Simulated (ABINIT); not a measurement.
# LaBi: band structure with PBEsol

Crystal: LaBi.

```
Bi La
1.0
     0.00000    3.28250    3.28250
     3.28250    0.00000    3.28250
     3.28250    3.28250    0.00000
Bi La
1 1
Direct
  0.50000 0.50000 0.50000
  0.00000 0.00000 0.00000
```

- Program: ABINIT 10.8.3 (patched build)
- Task: band structure
- Functional: PBEsol
- Potentials or basis: JTH PAW PBE v2.0 sp
- Cutoff: 680 eV
- k mesh: 7 × 7 × 7
- Occupations: fermi-dirac, width 0.05 eV
- Spin: no spin polarisation
- Fine-grid cutoff: 1278.94 eV
- Exchange and correlation inside the PAW spheres: full angular mesh (pawxcdev 0, this build's default; the released program takes 1)

```
Pressure                                              : 0.0 GPa
Band gap on the k mesh                                : none (metal or under the smearing width)
Valence electrons inside the program's atomic spheres : Bi 3.86; La 7.88
```

Levels at the corners of the path, in eV from the Fermi level:
```tsv
point	band 6	band 7	band 8	band 9	band 10	band 11
Γ	0.34	0.34	0.34	1.21	1.21	1.21
X	-1.55	-0.30	-0.21	-0.21	2.08	2.12
W	-1.73	-1.42	-1.42	1.71	1.71	2.13
K	-1.87	-1.53	-0.95	1.00	2.03	2.06
Γ	0.34	0.34	0.34	1.21	1.21	1.21
L	-3.28	-1.59	-1.59	1.78	2.02	2.02
U	-1.87	-1.53	-0.95	1.00	2.03	2.06
W	-1.73	-1.42	-1.42	1.71	1.71	2.13
L	-3.28	-1.59	-1.59	1.78	2.02	2.02
K	-1.87	-1.53	-0.95	1.00	2.03	2.06
```

It took 2.1 min on 1 thread of Arm Neoverse V2 (shared host), peak memory 0.22 GiB.

Caveat: the PAW data sets were made with another functional, which shifts forces and pressure a little; spin-orbit coupling is left out, which moves the levels of the heavy elements; this set keeps more shells in the core, which shifts pressures and gaps.
